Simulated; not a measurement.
CrCoPt2 (P4/mmm); spin–orbit coupling, moments along [100].

```xyz
4
Lattice="3.8190 0.0000 0.0000 0.0000 3.8190 0.0000 0.0000 0.0000 3.7460" Properties=species:S:1:pos:R:3 pbc="T T T"
Cr    0.0000    0.0000    0.0000
Co    1.9095    1.9095    0.0000
Pt    0.0000    1.9095    1.8730
Pt    1.9095    0.0000    1.8730
```

The source of the geometry is a structure as deposited in COD; atoms and cell stay fixed.

Functional, mesh and filling: PBE, 7×7×7 k mesh, Fermi–Dirac smearing of 0.025 eV. PAW means the program on its default frozen-core files. Site moments are integrated in spheres about the atoms. Start moments (μB): Cr1 2.7, Co2 -1.4.

Iteration by iteration:

| iteration | Harris–Foulkes energy less the last (meV) | density residual (eV) | ∫|m| (μB) |
| --- | --- | --- | --- |
| 1 | -8145.096 | 9.4e+01 | 1.3420 |
| 2 | -7382.433 | 2.1e+02 | 3.1333 |
| 3 | -2025.528 | 3.2e+01 | 1.9792 |
| 4 | -2604.279 | 1.4e+02 | 3.7412 |
| 5 | 170.839 | 2.4e+00 | 3.1869 |
| 6 | -61.824 | 6.5e+00 | 2.9740 |
| 7 | 154.840 | 6.6e-02 | 3.6170 |
| 8 | 114.632 | 2.4e-02 | 3.9485 |
| 9 | 78.270 | 3.1e-01 | 3.9786 |
| 10 | 12.356 | 1.2e+00 | 4.3107 |
| 11 | 62.384 | 1.2e-01 | 4.0607 |
| 12 | 52.304 | 6.4e-03 | 4.1482 |
| 13 | 22.667 | 1.3e-03 | 4.2902 |
| 14 | 0.453 | 9.5e-04 | 4.5563 |
| 15 | 0.119 | 1.6e-03 | 4.5766 |
| 16 | -0.021 | 9.6e-04 | 4.5681 |
| 17 | -0.007 | 3.4e-04 | 4.5615 |
| 18 | -0.009 | 2.0e-04 | 4.5602 |
| 19 | 0.002 | 9.9e-06 | 4.5633 |
| 20 | 0.004 | 1.1e-05 | 4.5641 |
| 21 | -0.004 | 1.6e-07 | 4.5636 |
| 22 | 0.000 | 6.8e-08 | 4.5636 |
| 23 | 0.000 | 9.9e-09 | 4.5635 |
| 24 | 0.000 | 4.3e-09 | 4.5635 |
| 25 | 0.000 | 1.3e-09 | 4.5635 |
| 26 | 0.000 | 3.0e-11 | 4.5635 |

Site moments (μB): Cr1 (2.64, 0.00, 0.00); Co2 (-1.39, 0.00, 0.00); Pt3 (-0.13, 0.00, 0.00); Pt4 (-0.13, 0.00, 0.00). Cell moment 1.22 μB.

The runs typed with the search for lower states off end where their start leads. These are results for the start and cell typed. The real compound can order otherwise, in a larger cell, or not at all, since semilocal functionals without spin fluctuations often overstate magnetism; near a collapse of the moment, mesh and smearing move it by tens of per cent.

Run time: the run behind this (4 atoms in its input) took 47 s on 2 threads of Intel Xeon 6975P-C (Granite Rapids), with a peak memory of 0.97 GiB. Launch command: `dft run input.yaml --threads 2 --pin off --max-ram 6144MiB --backend cpu --events-out ev --progress --plain --runs-dir out`. The host was shared, so the time is rough. The program was a development build.
